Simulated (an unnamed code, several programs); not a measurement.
An 8-atom cell of Mg3ZnO4 (P4/mmm) from a materials database, relaxed with PBE in the unnamed code (plane waves, PAW): the symmetry is P4/mmm (No. 123, tetragonal); conventional cell a = 3.024 Å, c = 8.545 Å, 9.77 Å³ an atom. Mg has 6 O at 2.13–2.14 Å; Mg has 6 O at 2.11–2.14 Å; Zn has 6 O at 2.14–2.16 Å; O has 5 Mg at 2.11–2.14 Å and 1 Zn at 2.16 Å; O has 2 Mg at 2.13 Å and 4 Zn at 2.14 Å; O has 6 Mg at 2.14 Å. The cell was then scaled with its shape and fractional coordinates held, which makes it stiffer than a relaxed compression. (Simulation; spin polarisation is off.)

| V (Å³/atom) | E (meV/atom) |
| --- | --- |
| 9.180 | 18.64 |
| 9.473 | 4.42 |
| 9.766 | 0.00 |
| 10.352 | 15.21 |

Task: Pass a cubic E = c₀ + c₁u + c₂u² + c₃u³, with u = V − 9.693 Å³, through these points.

Result: c₀ = 0.26, c₁ = -7.221, c₂ = 51.228, c₃ = -8.8622 (meV and Å³).

Task: Where is the minimum, and what bulk modulus follows?

Result: dE/du = 0 at u = +0.072, so V₀ = 9.76 Å³. B = V₀ d²E/dV² = 9.76 × (2c₂ + 6c₃u) = 9.76 × 98.637 = 963 meV/Å³, and 1 meV/Å³ is 0.16022 GPa: 154 GPa. A third-order Birch-Murnaghan fit to all five points gives 9.77 Å³ and 153 GPa.

Task: Predict the energy and the pressure at the withheld volume, 10.059 Å³.

Result: With u = +0.366: E ≈ 4.04 meV and P = −dE/dV ≈ -4.28 GPa. The run gives 4.00 meV and, from its stress, -4.27 GPa.

Timing: 5 of the runs behind this (PBE single point; inputs of 8 atoms) took 4 to 4.8 s of wall time each (median 4.4 s), on 2 threads of Arm Neoverse V1. Launch command: `dft run input.yaml --threads 2 --pin off --max-ram 3686MiB --backend cpu --events-out ev --progress --plain --runs-dir out`. The hosts were shared, and the unnamed code was a development build.
